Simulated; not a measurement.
# Computed properties of FeAgO₂

```
Fe Ag O
1.0
     1.51955    0.87731    6.19667
    -1.51955    0.87731    6.19667
     0.00000   -1.75463    6.19667
Fe Ag O
1 1 2
Direct
  0.50000 0.50000 0.50000
  0.00000 0.00000 0.00000
  0.11120 0.11120 0.11120
  0.88880 0.88880 0.88880
```

Atom numbers follow the list: Fe1, Ag2, O3, O4.

The cell is COD entry 4331398, as deposited and not checked against the literature; nothing was relaxed.

Semilocal functionals without U often leave such compounds metallic or with too small a gap, and the real magnetic order may differ.

The magnetic state is the one reached from the start moments; no search over orders was made, so it needn't be the ground state.

Methods: DFT, PBE, all-electron LAPW, scalar-relativistic; DFT, PBE, PAW with the program's default frozen-core files, scalar-relativistic; DFT, PBE, all-electron PAW with datasets made for the crystal, scalar-relativistic.

For LAPW: a Γ-centred 13×13×13 k mesh, Fermi–Dirac smearing of 0.05 eV, basis error target 1 meV/atom, spin-polarised from start moments Fe1 3 μB. PAW takes a cutoff of 420 eV at this cell. The crystal-made all-electron datasets (AE datasets) take a cutoff of 420 eV at this cell. The runs share mesh, smearing and spin set-up. Values come from LAPW unless marked.

| Item | Value |
| --- | --- |
| Pressure at this cell | 3.81 GPa |
| Band gap | none at this level of theory (metallic, semimetallic, or a small gap that the functional closes) |
| Stress xx, yy, zz (compression positive) | 2.70, 2.70, 6.03 GPa |
| Largest force | 0.020 eV/Å on O3 |
| Moment of the cell | 4.69 μB |
| Moments in the spheres | Fe1 3.86, Ag2 0.06, O3 0.29 μB |
| Density of states at the Fermi level (0.2 eV bin) | 2.89 states/eV per cell |
| Löwdin charges (with 0.21 e of the cell spilling out of the atomic basis, so their sizes and signs hang on that basis) | Fe1 1.53, Ag2 0.56, O3 -0.94 e |
| Bader charges (from the PAW run) | Fe1 +1.70, Ag2 +0.50, O3 -1.10 e |
| Contact hyperfine fields (crystal-made datasets) | Fe1 -24.1, Ag2 34.2, O3 14.8 T, core polarisation included, positive along the moment of the spin-up electrons |
| Volume per atom | 12.39 Å³ |

Time and hardware: 3 timed runs behind this (inputs of 4 atoms) took 85 s to 11 min of wall time each, on one thread of Arm Neoverse V2. Launch command: `dft run input.yaml --threads 1 --pin off --max-ram 6144MiB --backend cpu --events-out ev --progress --plain --runs-dir out`. The hosts were shared, so the times are rough. The program was a development build.
